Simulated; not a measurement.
The calculation used DFT PBE, scalar-relativistic, plane waves, PAW. All cells share a 420 eV cutoff and Γ-centred k meshes spaced at most about 0.3 Å⁻¹ (2π included). No spin polarisation.

All energies are static (0 K, no zero-point motion).

Two forms of LaAgSO were relaxed alike.

A.

```
La Ag S O
1.0
     2.07024    1.19525    5.37443
    -2.07024    1.19525    5.37443
     0.00000   -2.39051    5.37443
La Ag S O
1 1 1 1
Direct
  0.22068 0.22068 0.22068
  0.71703 0.71703 0.71703
  0.02520 0.02520 0.02520
  0.53709 0.53709 0.53709
```

B.

```
La Ag S O
1.0
     4.08897    0.00000    0.00000
     0.00000    4.08897    0.00000
     0.00000    0.00000    9.10416
La Ag S O
2 2 2 2
Direct
  0.50000 0.00000 0.13518
  0.00000 0.50000 0.86482
  0.00000 0.00000 0.50000
  0.50000 0.50000 0.50000
  0.50000 0.00000 0.69254
  0.00000 0.50000 0.30746
  0.00000 0.00000 0.00000
  0.50000 0.50000 0.00000
```

Question: Which would you expect to be lower, and how large is the difference?

Answer: B is lower, by 208 meV/atom. A has space group R3m (No. 160), 19.9 Å³/atom and a gap of 0.98 eV on its mesh; B has space group P4/nmm (No. 129), 19.0 Å³/atom and a gap of 1.33 eV. Counting O or S atoms around Ag and La (for each partner element, those within 1.25 times its shortest distance or 1.15 times the sum of covalent radii, where it is the nearest in units of that sum or under 1.3; a plus sign parts groups by distance over the sum of covalent radii), A has La 3+4, Ag 3 and B has La 4+4+1, Ag 4. The denser one is the lower, and pressure would at first widen the difference. In A, La is surrounded by 3 O at 2.41 Å, 4 S at 3.15–3.26 Å and 6 Ag at 3.55–3.64 Å; Ag is surrounded by 3 S at 2.42 Å, 1 O at 2.90 Å, 3 O at 3.44 Å and 6 La at 3.55–3.64 Å; S is surrounded by 3 Ag at 2.42 Å and 4 La at 3.15–3.26 Å; around O lie 3 La at 2.41 Å. In B, La is surrounded by 4 O at 2.39 Å, 4 S at 3.29 Å, 4 La at 3.80 Å, 4 Ag at 3.90 Å and 1 S at 4.03 Å; Ag is surrounded by 4 S at 2.69 Å and 4 Ag at 2.89 Å; S has 4 Ag at 2.69 Å and 4 La at 3.29 Å; O is surrounded by 4 La at 2.39 Å. Origin: A, invented; B, reached from a cell as deposited in COD, among other starts.

Kohn–Sham gaps at this level usually fall short of measured ones. Cells relaxed within their symmetry can be saddle points.
